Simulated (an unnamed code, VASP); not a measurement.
# InAs: VASP beside the unnamed code, part 5 of 5

One calculation is typed for both programs; each brings its own data sets. How far apart do they land? Of the first pair: The structure shown is the end of the unnamed-code relaxation below.

VASP 6.6.1 and the unnamed code.

So far. Step 3 (VASP: single point, PBEsol, cell relaxed in part, pair …): The run ends at a pressure of -0.26 GPa. Step 6 (VASP: single point, PBEsol, start cell, pair 2): The run ends at a pressure of 1.47 GPa, with forces up to 0.093 eV/Å.

## (9) VASP: single point, PBEsol, start cell, pair 3

Level of this step: PBEsol; plane waves and PAW (As, In_d) (VASP).

The same cell, functional, mesh and smearing now go to VASP, with its own data sets.

The input, INCAR:

```
SYSTEM = InAs
PREC = Accurate
ENCUT = 400
EDIFF = 1E-06
NELM = 120
ISMEAR = 0
SIGMA = 0.015
LREAL = .FALSE.
ALGO = Normal
GGA = PS
NBANDS = 15
LORBIT = 11
LWAVE = .FALSE.
LCHARG = .FALSE.
ISIF = 2
ISYM = 2
LASPH = .TRUE.
GGA_COMPAT = .FALSE.
EFERMI = MIDGAP
KPAR = 2
```

The input, POSCAR:

```
InAs
1.0
   -0.0463520000      2.9987080000      3.0766140000
    2.9987080000     -0.0463520000      3.0766140000
    2.9523560000      2.9523560000      0.0000000000
As In
1 1
Direct
    0.7482526245      0.7482526245      0.7517273915
    0.0017472130      0.0017472130      0.9982328030
```

The input, KPOINTS:

```
Points of the shifted mesh
1728
Reciprocal
 0.0416666667  0.0416666667  0.0416666667 1
 0.0416666667  0.0416666667  0.1250000000 1
 0.0416666667  0.0416666667  0.2083333333 1
 0.0416666667  0.0416666667  0.2916666667 1
 0.0416666667  0.0416666667  0.3750000000 1
 0.0416666667  0.0416666667  0.4583333333 1
 0.0416666667  0.0416666667  0.5416666667 1
 0.0416666667  0.0416666667  0.6250000000 1
 0.0416666667  0.0416666667  0.7083333333 1
 0.0416666667  0.0416666667  0.7916666667 1
 0.0416666667  0.0416666667  0.8750000000 1
 0.0416666667  0.0416666667  0.9583333333 1
 0.0416666667  0.1250000000  0.0416666667 1
 0.0416666667  0.1250000000  0.1250000000 1
 0.0416666667  0.1250000000  0.2083333333 1
 0.0416666667  0.1250000000  0.2916666667 1
 0.0416666667  0.1250000000  0.3750000000 1
 0.0416666667  0.1250000000  0.4583333333 1
 0.0416666667  0.1250000000  0.5416666667 1
 0.0416666667  0.1250000000  0.6250000000 1
 0.0416666667  0.1250000000  0.7083333333 1
 0.0416666667  0.1250000000  0.7916666667 1
 0.0416666667  0.1250000000  0.8750000000 1
 0.0416666667  0.1250000000  0.9583333333 1
 0.0416666667  0.2083333333  0.0416666667 1
 0.0416666667  0.2083333333  0.1250000000 1
 0.0416666667  0.2083333333  0.2083333333 1
 0.0416666667  0.2083333333  0.2916666667 1
 0.0416666667  0.2083333333  0.3750000000 1
 0.0416666667  0.2083333333  0.4583333333 1
 0.0416666667  0.2083333333  0.5416666667 1
 0.0416666667  0.2083333333  0.6250000000 1
 0.0416666667  0.2083333333  0.7083333333 1
 0.0416666667  0.2083333333  0.7916666667 1
 0.0416666667  0.2083333333  0.8750000000 1
 0.0416666667  0.2083333333  0.9583333333 1
 0.0416666667  0.2916666667  0.0416666667 1
 0.0416666667  0.2916666667  0.1250000000 1
 0.0416666667  0.2916666667  0.2083333333 1
 0.0416666667  0.2916666667  0.2916666667 1
 0.0416666667  0.2916666667  0.3750000000 1
 0.0416666667  0.2916666667  0.4583333333 1
 0.0416666667  0.2916666667  0.5416666667 1
 0.0416666667  0.2916666667  0.6250000000 1
 0.0416666667  0.2916666667  0.7083333333 1
 0.0416666667  0.2916666667  0.7916666667 1
 0.0416666667  0.2916666667  0.8750000000 1
 0.0416666667  0.2916666667  0.9583333333 1
 0.0416666667  0.3750000000  0.0416666667 1
 0.0416666667  0.3750000000  0.1250000000 1
 0.0416666667  0.3750000000  0.2083333333 1
 0.0416666667  0.3750000000  0.2916666667 1
 0.0416666667  0.3750000000  0.3750000000 1
 0.0416666667  0.3750000000  0.4583333333 1
 0.0416666667  0.3750000000  0.5416666667 1
 0.0416666667  0.3750000000  0.6250000000 1
 0.0416666667  0.3750000000  0.7083333333 1
 0.0416666667  0.3750000000  0.7916666667 1
 0.0416666667  0.3750000000  0.8750000000 1
 0.0416666667  0.3750000000  0.9583333333 1
 0.0416666667  0.4583333333  0.0416666667 1
 0.0416666667  0.4583333333  0.1250000000 1
 0.0416666667  0.4583333333  0.2083333333 1
 0.0416666667  0.4583333333  0.2916666667 1
 0.0416666667  0.4583333333  0.3750000000 1
 0.0416666667  0.4583333333  0.4583333333 1
 0.0416666667  0.4583333333  0.5416666667 1
 0.0416666667  0.4583333333  0.6250000000 1
 0.0416666667  0.4583333333  0.7083333333 1
 0.0416666667  0.4583333333  0.7916666667 1
 0.0416666667  0.4583333333  0.8750000000 1
 0.0416666667  0.4583333333  0.9583333333 1
 0.0416666667  0.5416666667  0.0416666667 1
 0.0416666667  0.5416666667  0.1250000000 1
 0.0416666667  0.5416666667  0.2083333333 1
 0.0416666667  0.5416666667  0.2916666667 1
 0.0416666667  0.5416666667  0.3750000000 1
 0.0416666667  0.5416666667  0.4583333333 1
 0.0416666667  0.5416666667  0.5416666667 1
 0.0416666667  0.5416666667  0.6250000000 1
 0.0416666667  0.5416666667  0.7083333333 1
 0.0416666667  0.5416666667  0.7916666667 1
 0.0416666667  0.5416666667  0.8750000000 1
 0.0416666667  0.5416666667  0.9583333333 1
 0.0416666667  0.6250000000  0.0416666667 1
 0.0416666667  0.6250000000  0.1250000000 1
 0.0416666667  0.6250000000  0.2083333333 1
 0.0416666667  0.6250000000  0.2916666667 1
 0.0416666667  0.6250000000  0.3750000000 1
 0.0416666667  0.6250000000  0.4583333333 1
 0.0416666667  0.6250000000  0.5416666667 1
 0.0416666667  0.6250000000  0.6250000000 1
 0.0416666667  0.6250000000  0.7083333333 1
 0.0416666667  0.6250000000  0.7916666667 1
 0.0416666667  0.6250000000  0.8750000000 1
 0.0416666667  0.6250000000  0.9583333333 1
 0.0416666667  0.7083333333  0.0416666667 1
 0.0416666667  0.7083333333  0.1250000000 1
 0.0416666667  0.7083333333  0.2083333333 1
 0.0416666667  0.7083333333  0.2916666667 1
 0.0416666667  0.7083333333  0.3750000000 1
 0.0416666667  0.7083333333  0.4583333333 1
 0.0416666667  0.7083333333  0.5416666667 1
 0.0416666667  0.7083333333  0.6250000000 1
 0.0416666667  0.7083333333  0.7083333333 1
 0.0416666667  0.7083333333  0.7916666667 1
 0.0416666667  0.7083333333  0.8750000000 1
 0.0416666667  0.7083333333  0.9583333333 1
 0.0416666667  0.7916666667  0.0416666667 1
 0.0416666667  0.7916666667  0.1250000000 1
 0.0416666667  0.7916666667  0.2083333333 1
 0.0416666667  0.7916666667  0.2916666667 1
[... 1390 lines left out ...]
 0.8750000000  0.4583333333  0.1250000000 1
 0.8750000000  0.4583333333  0.2083333333 1
 0.8750000000  0.4583333333  0.2916666667 1
 0.8750000000  0.4583333333  0.3750000000 1
 0.8750000000  0.4583333333  0.4583333333 1
 0.8750000000  0.4583333333  0.5416666667 1
 0.8750000000  0.4583333333  0.6250000000 1
 0.8750000000  0.4583333333  0.7083333333 1
 0.8750000000  0.4583333333  0.7916666667 1
 0.8750000000  0.4583333333  0.8750000000 1
 0.8750000000  0.4583333333  0.9583333333 1
 0.8750000000  0.5416666667  0.0416666667 1
 0.8750000000  0.5416666667  0.1250000000 1
 0.8750000000  0.5416666667  0.2083333333 1
 0.8750000000  0.5416666667  0.2916666667 1
 0.8750000000  0.5416666667  0.3750000000 1
 0.8750000000  0.5416666667  0.4583333333 1
 0.8750000000  0.5416666667  0.5416666667 1
 0.8750000000  0.5416666667  0.6250000000 1
 0.8750000000  0.5416666667  0.7083333333 1
 0.8750000000  0.5416666667  0.7916666667 1
 0.8750000000  0.5416666667  0.8750000000 1
 0.8750000000  0.5416666667  0.9583333333 1
 0.8750000000  0.6250000000  0.0416666667 1
 0.8750000000  0.6250000000  0.1250000000 1
 0.8750000000  0.6250000000  0.2083333333 1
 0.8750000000  0.6250000000  0.2916666667 1
 0.8750000000  0.6250000000  0.3750000000 1
 0.8750000000  0.6250000000  0.4583333333 1
 0.8750000000  0.6250000000  0.5416666667 1
 0.8750000000  0.6250000000  0.6250000000 1
 0.8750000000  0.6250000000  0.7083333333 1
 0.8750000000  0.6250000000  0.7916666667 1
 0.8750000000  0.6250000000  0.8750000000 1
 0.8750000000  0.6250000000  0.9583333333 1
 0.8750000000  0.7083333333  0.0416666667 1
 0.8750000000  0.7083333333  0.1250000000 1
 0.8750000000  0.7083333333  0.2083333333 1
 0.8750000000  0.7083333333  0.2916666667 1
 0.8750000000  0.7083333333  0.3750000000 1
 0.8750000000  0.7083333333  0.4583333333 1
 0.8750000000  0.7083333333  0.5416666667 1
 0.8750000000  0.7083333333  0.6250000000 1
 0.8750000000  0.7083333333  0.7083333333 1
 0.8750000000  0.7083333333  0.7916666667 1
 0.8750000000  0.7083333333  0.8750000000 1
 0.8750000000  0.7083333333  0.9583333333 1
 0.8750000000  0.7916666667  0.0416666667 1
 0.8750000000  0.7916666667  0.1250000000 1
 0.8750000000  0.7916666667  0.2083333333 1
 0.8750000000  0.7916666667  0.2916666667 1
 0.8750000000  0.7916666667  0.3750000000 1
 0.8750000000  0.7916666667  0.4583333333 1
 0.8750000000  0.7916666667  0.5416666667 1
 0.8750000000  0.7916666667  0.6250000000 1
 0.8750000000  0.7916666667  0.7083333333 1
 0.8750000000  0.7916666667  0.7916666667 1
 0.8750000000  0.7916666667  0.8750000000 1
 0.8750000000  0.7916666667  0.9583333333 1
 0.8750000000  0.8750000000  0.0416666667 1
 0.8750000000  0.8750000000  0.1250000000 1
 0.8750000000  0.8750000000  0.2083333333 1
 0.8750000000  0.8750000000  0.2916666667 1
 0.8750000000  0.8750000000  0.3750000000 1
 0.8750000000  0.8750000000  0.4583333333 1
 0.8750000000  0.8750000000  0.5416666667 1
 0.8750000000  0.8750000000  0.6250000000 1
 0.8750000000  0.8750000000  0.7083333333 1
 0.8750000000  0.8750000000  0.7916666667 1
 0.8750000000  0.8750000000  0.8750000000 1
 0.8750000000  0.8750000000  0.9583333333 1
 0.8750000000  0.9583333333  0.0416666667 1
 0.8750000000  0.9583333333  0.1250000000 1
 0.8750000000  0.9583333333  0.2083333333 1
 0.8750000000  0.9583333333  0.2916666667 1
 0.8750000000  0.9583333333  0.3750000000 1
 0.8750000000  0.9583333333  0.4583333333 1
 0.8750000000  0.9583333333  0.5416666667 1
 0.8750000000  0.9583333333  0.6250000000 1
 0.8750000000  0.9583333333  0.7083333333 1
 0.8750000000  0.9583333333  0.7916666667 1
 0.8750000000  0.9583333333  0.8750000000 1
 0.8750000000  0.9583333333  0.9583333333 1
 0.9583333333  0.0416666667  0.0416666667 1
 0.9583333333  0.0416666667  0.1250000000 1
 0.9583333333  0.0416666667  0.2083333333 1
 0.9583333333  0.0416666667  0.2916666667 1
 0.9583333333  0.0416666667  0.3750000000 1
 0.9583333333  0.0416666667  0.4583333333 1
 0.9583333333  0.0416666667  0.5416666667 1
 0.9583333333  0.0416666667  0.6250000000 1
 0.9583333333  0.0416666667  0.7083333333 1
 0.9583333333  0.0416666667  0.7916666667 1
 0.9583333333  0.0416666667  0.8750000000 1
 0.9583333333  0.0416666667  0.9583333333 1
 0.9583333333  0.1250000000  0.0416666667 1
 0.9583333333  0.1250000000  0.1250000000 1
 0.9583333333  0.1250000000  0.2083333333 1
 0.9583333333  0.1250000000  0.2916666667 1
 0.9583333333  0.1250000000  0.3750000000 1
 0.9583333333  0.1250000000  0.4583333333 1
 0.9583333333  0.1250000000  0.5416666667 1
 0.9583333333  0.1250000000  0.6250000000 1
 0.9583333333  0.1250000000  0.7083333333 1
 0.9583333333  0.1250000000  0.7916666667 1
 0.9583333333  0.1250000000  0.8750000000 1
 0.9583333333  0.1250000000  0.9583333333 1
 0.9583333333  0.2083333333  0.0416666667 1
 0.9583333333  0.2083333333  0.1250000000 1
 0.9583333333  0.2083333333  0.2083333333 1
 0.9583333333  0.2083333333  0.2916666667 1
 0.9583333333  0.2083333333  0.3750000000 1
 0.9583333333  0.2083333333  0.4583333333 1
 0.9583333333  0.2083333333  0.5416666667 1
 0.9583333333  0.2083333333  0.6250000000 1
 0.9583333333  0.2083333333  0.7083333333 1
 0.9583333333  0.2083333333  0.7916666667 1
 0.9583333333  0.2083333333  0.8750000000 1
 0.9583333333  0.2083333333  0.9583333333 1
 0.9583333333  0.2916666667  0.0416666667 1
 0.9583333333  0.2916666667  0.1250000000 1
 0.9583333333  0.2916666667  0.2083333333 1
 0.9583333333  0.2916666667  0.2916666667 1
 0.9583333333  0.2916666667  0.3750000000 1
 0.9583333333  0.2916666667  0.4583333333 1
 0.9583333333  0.2916666667  0.5416666667 1
 0.9583333333  0.2916666667  0.6250000000 1
 0.9583333333  0.2916666667  0.7083333333 1
 0.9583333333  0.2916666667  0.7916666667 1
 0.9583333333  0.2916666667  0.8750000000 1
 0.9583333333  0.2916666667  0.9583333333 1
 0.9583333333  0.3750000000  0.0416666667 1
 0.9583333333  0.3750000000  0.1250000000 1
 0.9583333333  0.3750000000  0.2083333333 1
 0.9583333333  0.3750000000  0.2916666667 1
 0.9583333333  0.3750000000  0.3750000000 1
 0.9583333333  0.3750000000  0.4583333333 1
 0.9583333333  0.3750000000  0.5416666667 1
 0.9583333333  0.3750000000  0.6250000000 1
 0.9583333333  0.3750000000  0.7083333333 1
 0.9583333333  0.3750000000  0.7916666667 1
 0.9583333333  0.3750000000  0.8750000000 1
 0.9583333333  0.3750000000  0.9583333333 1
 0.9583333333  0.4583333333  0.0416666667 1
 0.9583333333  0.4583333333  0.1250000000 1
 0.9583333333  0.4583333333  0.2083333333 1
 0.9583333333  0.4583333333  0.2916666667 1
 0.9583333333  0.4583333333  0.3750000000 1
 0.9583333333  0.4583333333  0.4583333333 1
 0.9583333333  0.4583333333  0.5416666667 1
 0.9583333333  0.4583333333  0.6250000000 1
 0.9583333333  0.4583333333  0.7083333333 1
 0.9583333333  0.4583333333  0.7916666667 1
 0.9583333333  0.4583333333  0.8750000000 1
 0.9583333333  0.4583333333  0.9583333333 1
 0.9583333333  0.5416666667  0.0416666667 1
 0.9583333333  0.5416666667  0.1250000000 1
 0.9583333333  0.5416666667  0.2083333333 1
 0.9583333333  0.5416666667  0.2916666667 1
 0.9583333333  0.5416666667  0.3750000000 1
 0.9583333333  0.5416666667  0.4583333333 1
 0.9583333333  0.5416666667  0.5416666667 1
 0.9583333333  0.5416666667  0.6250000000 1
 0.9583333333  0.5416666667  0.7083333333 1
 0.9583333333  0.5416666667  0.7916666667 1
 0.9583333333  0.5416666667  0.8750000000 1
 0.9583333333  0.5416666667  0.9583333333 1
 0.9583333333  0.6250000000  0.0416666667 1
 0.9583333333  0.6250000000  0.1250000000 1
 0.9583333333  0.6250000000  0.2083333333 1
 0.9583333333  0.6250000000  0.2916666667 1
 0.9583333333  0.6250000000  0.3750000000 1
 0.9583333333  0.6250000000  0.4583333333 1
 0.9583333333  0.6250000000  0.5416666667 1
 0.9583333333  0.6250000000  0.6250000000 1
 0.9583333333  0.6250000000  0.7083333333 1
 0.9583333333  0.6250000000  0.7916666667 1
 0.9583333333  0.6250000000  0.8750000000 1
 0.9583333333  0.6250000000  0.9583333333 1
 0.9583333333  0.7083333333  0.0416666667 1
 0.9583333333  0.7083333333  0.1250000000 1
 0.9583333333  0.7083333333  0.2083333333 1
 0.9583333333  0.7083333333  0.2916666667 1
 0.9583333333  0.7083333333  0.3750000000 1
 0.9583333333  0.7083333333  0.4583333333 1
 0.9583333333  0.7083333333  0.5416666667 1
 0.9583333333  0.7083333333  0.6250000000 1
 0.9583333333  0.7083333333  0.7083333333 1
 0.9583333333  0.7083333333  0.7916666667 1
 0.9583333333  0.7083333333  0.8750000000 1
 0.9583333333  0.7083333333  0.9583333333 1
 0.9583333333  0.7916666667  0.0416666667 1
 0.9583333333  0.7916666667  0.1250000000 1
 0.9583333333  0.7916666667  0.2083333333 1
 0.9583333333  0.7916666667  0.2916666667 1
 0.9583333333  0.7916666667  0.3750000000 1
 0.9583333333  0.7916666667  0.4583333333 1
 0.9583333333  0.7916666667  0.5416666667 1
 0.9583333333  0.7916666667  0.6250000000 1
 0.9583333333  0.7916666667  0.7083333333 1
 0.9583333333  0.7916666667  0.7916666667 1
 0.9583333333  0.7916666667  0.8750000000 1
 0.9583333333  0.7916666667  0.9583333333 1
 0.9583333333  0.8750000000  0.0416666667 1
 0.9583333333  0.8750000000  0.1250000000 1
 0.9583333333  0.8750000000  0.2083333333 1
 0.9583333333  0.8750000000  0.2916666667 1
 0.9583333333  0.8750000000  0.3750000000 1
 0.9583333333  0.8750000000  0.4583333333 1
 0.9583333333  0.8750000000  0.5416666667 1
 0.9583333333  0.8750000000  0.6250000000 1
 0.9583333333  0.8750000000  0.7083333333 1
 0.9583333333  0.8750000000  0.7916666667 1
 0.9583333333  0.8750000000  0.8750000000 1
 0.9583333333  0.8750000000  0.9583333333 1
 0.9583333333  0.9583333333  0.0416666667 1
 0.9583333333  0.9583333333  0.1250000000 1
 0.9583333333  0.9583333333  0.2083333333 1
 0.9583333333  0.9583333333  0.2916666667 1
 0.9583333333  0.9583333333  0.3750000000 1
 0.9583333333  0.9583333333  0.4583333333 1
 0.9583333333  0.9583333333  0.5416666667 1
 0.9583333333  0.9583333333  0.6250000000 1
 0.9583333333  0.9583333333  0.7083333333 1
 0.9583333333  0.9583333333  0.7916666667 1
 0.9583333333  0.9583333333  0.8750000000 1
 0.9583333333  0.9583333333  0.9583333333 1
```

Potentials, in the order of the species: As and In_d (PBE family, release 64).

Launch:

```console
$ mpirun -np 2 vasp_std
```

Numbers of over 12 decimals in the logs are rounded to 6 here.

The program printed:

```text
[... set-up lines as in an earlier step ...]
 entering main loop
       N       E                     dE             d eps       ncg     rms          rms(c)
DAV:   1     0.103475397287E+03    0.10348E+03   -0.72279E+03 52176   0.107E+03
DAV:   2    -0.189482674650E+01   -0.10537E+03   -0.10153E+03 56383   0.273E+02
DAV:   3    -0.860555358968E+01   -0.67107E+01   -0.66808E+01 66638   0.737E+01
DAV:   4    -0.876842226759E+01   -0.16287E+00   -0.16283E+00 64456   0.129E+01
[...]
DAV:  10    -0.847692459908E+01   -0.70529E-04   -0.13429E-04 79476   0.177E-01    0.669E-02
DAV:  11    -0.847694419082E+01   -0.19592E-04   -0.55417E-05 61710   0.112E-01    0.473E-02
DAV:  12    -0.847694363141E+01    0.55940E-06   -0.60888E-06 59679   0.302E-02
   1 F= -.84769436E+01 E0= -.84769436E+01  d E =-.227149E-95
```

Parts of OUTCAR (step 9):

```text
  Total        0.5147602      0.5147602      0.1929560      0.4853228     -0.0000000      0.0000000
  in kB       14.9089797     14.9089797      5.5885775     14.0563873     -0.0000000      0.0000000
  external PRESSURE =      11.8021790 kB  Pullay stress =       0.0000000 kB

 POSITION                                       TOTAL-FORCE (eV/Angst)
 -----------------------------------------------------------------------------------
      4.42848      4.42848      4.60417         0.000000      0.000000     -0.088226
      2.95230      2.95230      0.01075         0.000000      0.000000      0.088226
 -----------------------------------------------------------------------------------
    total drift:                                0.000000      0.000000     -0.000355

  FREE ENERGIE OF THE ION-ELECTRON SYSTEM (eV)
  ---------------------------------------------------
  free  energy   TOTEN  =        -8.4769436314 eV

  energy  without entropy=       -8.4769436314  energy(sigma->0) =       -8.47694363

[... 1 part as in an earlier step ...]

[... 2 further parts left out ...]
[key lines of the parts left out:]
E-fermi :   4.5492
```

The run ends at a pressure of 1.18 GPa, with forces up to 0.088 eV/Å.

## (10) Side by side

What differs besides the data sets and the points named for the pairs above, as far as they apply: the data sets hold 28 valence electrons in the unnamed code (on its PAW soft_1 files) and 18 in VASP. Total energies have different zeros and are not compared.

Forces (eV/Å; atoms numbered as in POSCAR):

```
atom       unnamed x, y, z          VASP x, y, z
 As1  0.000, 0.000, -0.087  0.000, 0.000, -0.088
 In2   0.000, 0.000, 0.087   0.000, 0.000, 0.088
```

The forces differ by 0.5 meV/Å r.m.s., which is 1.0 % of the r.m.s. force of 0.051 eV/Å (both taken over all components).

## (11) What came out

* difference in gap on the k mesh (single point, PBEsol, cell relaxed in part, pair 1): -0.0021 eV
* r.m.s. force difference (single point, PBEsol, start cell, pair 2): 0.63 meV/Å
* r.m.s. force difference (single point, PBEsol, start cell, pair 3): 0.49 meV/Å

The r.m.s. force difference is 0.63 meV/Å (single point, PBEsol, start cell, pair 2), within the 12 meV/Å picked in this series as the mark of a large difference. The data sets hold unlike numbers of valence electrons (28 in the unnamed code and 18 in VASP), so part of the differences may come from the potentials. 3 further pairs of this series are not shown here. Such differences can come from data sets, numerical settings and the points named under the comparisons, not from the functional's error against experiment.

[Lines on the potential files, build, host, timing and source positions are cut from VASP's logs without a mark.]

[Logs are printed without paths, hosts, clocks, repeated set-up lines and the standing remarks that a program may print on its own settings, such as how far it seeks lower states.]

[Hosts, paths, dates, database ids (printed as entryN), source tags and the programs' standing remarks are cut or masked in the printed files.]

[VASP runs that did not converge can be left out without a line of their own.]
